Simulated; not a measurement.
input.yaml

```yaml
crystal:
  lattice:
    - [3.2047378323, 0.0, 0.0]
    - [0.0, 3.2047378323, 0.0]
    - [0.0, 0.0, 3.2047378323]
  atoms:
    - { symbol: Nb, position: [0.0, 0.0, 0.0] }
    - { symbol: Ru, position: [0.5, 0.5, 0.5] }
basis:
  ecutwfc: 420
kpoints:
  mp_grid: { grid: [14, 14, 14] }
hamiltonian:
  xc: pbe
scf:
  occupations: { method: gaussian, width: 0.1 }
output:
  forces: true
  stress: true
  eigenvalues: true
```

Launched with
```bash
dft run input.yaml --threads 1 --pin off --max-ram 2560MiB --backend cpu --events-out ev --progress --plain --runs-dir out
```

Theory: DFT PBE, scalar-relativistic, plane waves, PAW.

Abridged output:

```
Pseudopotentials: kind: paw
Pseudopotential: Nb, paw, valence charge 13, recommended cutoff 420 eV (normal)
Pseudopotential: Ru, paw, valence charge 16, recommended cutoff 420 eV (normal)
Functional definition: PBE
Crystal: 2 atoms, lattice volume = 32.914 Å³
Basis set: ecut = 420 eV, 619 PW (Γ), exchange–correlation on 48×48×48 points (8 copies of the dense FFT grid, shifted against one another)
Bands: 19, of which v1, the nominal top of the filled ones, is band 15 counted from 1 (14 counted from 0)
Symmetry: 48 space group operations
Space group: Pm-3m (ITA 221), of the structure as read, at distance tolerance 3.2e-5 Å
k-points: 120 of 2744
Initial density: superposition of atomic densities (neutral atoms: chi_scale 0, normalization atom), corrected by the library's trained network
Initial wavefunctions: pseudopotential atomic-orbital guess
Functional: x = pbe(κ = 0.804, μ = 0.21951497), c = pbe(β = 0.06672455)
SCF iter   1: F=—  HF=-10431.289445 eV  |F-HF|=—  |Δ(HF+E_count)|=         —  Δρ=4.16e-3  dr2=6.06e-3  ethr=1.77e-3  ⟨swp⟩=5.0  Hψ=9262  notcnv=0
SCF iter   2: F=—  HF=-10431.290577 eV  |F-HF|=—  |Δ(HF+E_count)|=   1.13e-3  Δρ=2.92e-3  dr2=3.87e-3  ethr=2.09e-5  ⟨swp⟩=2.0  Hψ=4726  notcnv=0
SCF iter   3: F=—  HF=-10431.290392 eV  |F-HF|=—  |Δ(HF+E_count)|=   1.85e-4  Δρ=5.22e-4  dr2=3.83e-5  ethr=1.34e-5  ⟨swp⟩=1.1  Hψ=2281  notcnv=0
SCF iter   4: F=—  HF=-10431.290401 eV  |F-HF|=—  |Δ(HF+E_count)|=   9.02e-6  Δρ=2.05e-4  dr2=2.01e-5  ethr=1.32e-7  ⟨swp⟩=2.0  Hψ=4012  notcnv=0
SCF iter   5: F=—  HF=-10431.290400 eV  |F-HF|=—  |Δ(HF+E_count)|=   1.45e-6  Δρ=6.08e-5  dr2=1.45e-6  ethr=6.94e-8  ⟨swp⟩=2.0  Hψ=3296  notcnv=0
SCF iter   6: F=-10431.290399 eV  HF=-10431.290399 eV  |F-HF|=3.00e-8  |Δ(HF+E_count)|=   2.16e-7  Δρ=1.01e-5  dr2=3.78e-8  ethr=3.45e-10  ⟨swp⟩=3.3  Hψ=9291  notcnv=0
SCF 1 converged in 6 iterations: F = -10431.290399 eV  dr2 = 3.78e-8
SCF converged after 6 iterations
Free energy (F): -10431.290399 eV
Harris-Foulkes:  -10431.290399 eV  (|F-HF|=3.00e-8)
Internal energy: -10431.271723 eV  (E = F + TS)
E sigma→0 (E₀):  -10431.281061 eV
Entropy (-TS):   -0.018676 eV (-9.338 meV/atom)
Fermi energy:    20.039351 eV
--- Per-component energies (eV) ---
  E_band       = -165.287876
  E_kinetic    = 906.817726
  E_local      = -2130.496921  (includes V_loc(G=0)·N_el)
  E_nonlocal   = 461.899063
  E_hartree    = 688.504108
  E_xc         = -365.475130
  E_vxc        = -451.277161  (∫ρ·V_xc dr)
  E_paw        = -6533.948555  (= ΣΔE_a)
  E_vpaw       = -329.241780  (= ΣTr[D̂ρ^β])
  E_aug_tail   = -0.000175  (compensation charges beyond the density's cutoff)
  E_ewald      = -3458.571839
  E_smearing   = -0.018676  (= −TS)
--- Forces (eV/Å), atoms counted from 1 ---
  atom   1  Nb     0.00000000     0.00000000     0.00000000
  atom   2  Ru     0.00000000     0.00000000     0.00000000
--- Stress (GPa, compression-positive) ---
       -6.453299       0.000000       0.000000
        0.000000      -6.453299       0.000000
        0.000000       0.000000      -6.453299
  P = ⅓ Tr σ = -6.4533 GPa (-64.533 kbar)
--- Band table (eV; the first three rows and the last of 120) ---
  k-point 0: bands = ["-53.0057", "-35.5789", "-22.9744", "-22.9744", "-22.9744", "-11.4594", "-11.4594", "-11.4594", "12.6021", "14.5672", "14.5672", "17.8352", "17.8352", "17.8352", "20.8425", "20.8425", "23.2960", "23.2960", "23.2960"]
  k-point 1: bands = ["-53.0054", "-35.5778", "-22.9784", "-22.9738", "-22.9738", "-11.4777", "-11.4591", "-11.4591", "12.7080", "14.6199", "14.6509", "17.8274", "17.8274", "17.8705", "20.7269", "20.8851", "23.0123", "23.0123", "23.2266"]
  k-point 2: bands = ["-53.0046", "-35.5747", "-22.9895", "-22.9720", "-22.9720", "-11.5287", "-11.4582", "-11.4582", "13.0171", "14.7769", "14.8888", "17.8097", "17.8097", "17.9737", "20.3983", "21.0038", "22.3591", "22.3591", "23.0292"]
  k-point 119: bands = ["-52.9878", "-35.4991", "-23.0458", "-23.0458", "-23.0458", "-11.7477", "-11.7477", "-11.7477", "16.6890", "16.6890", "16.6890", "17.2593", "17.2593", "17.2593", "19.8605", "19.8605", "23.2674", "23.2674", "26.9148"]
```

Self-consistency was reached.

The run took 3.3 s on 1 thread of Arm Neoverse V2 (shared host), peak memory 0.34 GiB.